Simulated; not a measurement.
## Si: the effect of functional

Crystal: Si.

```
Si
1.0
    -3.36921    3.36921    1.94768
     3.36921   -3.36921    1.94768
     3.36921    3.36921   -1.94768
Si
4
Direct
  0.82120 0.17880 0.00000
  0.17880 0.82120 0.00000
  0.82120 0.82120 0.64240
  0.17880 0.17880 0.35760
```

This isn't the form of Si at room conditions, which is diamond.

The cell isn't the ideal one: volume scaled by 1.04.

Alike in all runs:

```yaml
Program: an electronic-structure code
Task: single point
Potentials_or_basis: built-in PAW
k_mesh: 8 × 8 × 8
Occupations: fermi-dirac, width 0.05 eV
Spin: no spin polarisation
```

| functional | cutoff | gap on the mesh (eV) | pressure (GPa) | largest force (eV/Å) |
| --- | --- | --- | --- | --- |
| LDA | 420 eV (not typed: the program's choice for these potentials) | ? | ? | ? |
| PBEsol | 420 eV (not typed: the program's choice for these potentials) | 0.16 | -3.4 | 0.07 |
| r2SCAN | 500 eV (not typed: the program's choice for these potentials) | 0.47 | -3.2 | 0.05 |

What does the run with functional LDA give?

gap on the mesh 0.15 eV; pressure -4.8 GPa; largest force 0.08 eV/Å.

Caveats: the PAW data sets come from PBE, with cores solved anew for the run's functional, which leaves a small shift of forces and pressure.

A k mesh can miss the band edges.

Wall time of the runs with 4 atoms in the input: LDA single point, 2.3 s; PBEsol single point, 2.6 s; r2SCAN single point, 5.6 s. They ran on one thread of Intel Xeon at 2.3 GHz. The times give a sense of scale, and aren't a controlled comparison. The hosts were shared, so the times are rough. The program was a development build.
